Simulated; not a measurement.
The system is MnIr.

```
Ir Mn
1.0
     2.72590    0.00000    0.00000
     0.00000    2.72590    0.00000
     0.00000    0.00000    3.64300
Ir Mn
1 1
Direct
  0.00000 0.00000 0.00000
  0.50000 0.50000 0.50000
```

Base run:

- Program: an electronic-structure code
- Functional: PBEsol
- Potentials or basis: all-electron LAPW, scalar-relativistic
- Cutoff: 280 eV
- Density cutoff: 1120 eV
- Basis error allowed: 0.001 eV/atom
- k mesh: 10 × 10 × 7
- Occupations: fermi-dirac, width 0.05 eV
- Spin: collinear spin, ferromagnetic start
- Starting moments: [0.6, 4.0] μB

Its results: pressure -20.2 GPa; net moment 1.56 μB per cell; site moments Ir -0.15; Mn +1.71 μB.

Task: After a change of settings the same cell gave: pressure 7.0 GPa; net moment 3.53 μB per cell; site moments Ir -0.20; Mn +3.69 μB. Which change was it?
A. k mesh from 10 × 10 × 7 to 8 × 8 × 5
B. functional from PBEsol to LDA
C. hubbard terms from none to Ir d U = 6 eV, Mn d U = 6 eV
D. hubbard terms from none to Ir d U = 2 eV, Mn d U = 2 eV

Result: D.

Caveats: the magnetic state may not be the lowest (some runs); U is the effective U less J, on atomic orbitals that reach past the spheres (some runs); the U is typed as a test and isn't derived for this compound (some runs).

Not every run made on this cell is shown here.

Time and hardware: 7 timed runs behind this (inputs of 2 atoms) took 48 s to 6.9 min of wall time each (median 62 s), on 2 threads of various Arm Neoverse and Intel Xeon processors. For example: LDA band structure, 51 s; PBEsol band structure (2 runs), 48 to 57 s each. This isn't a like-for-like benchmark. The hosts were shared with other jobs. The program was a development build.
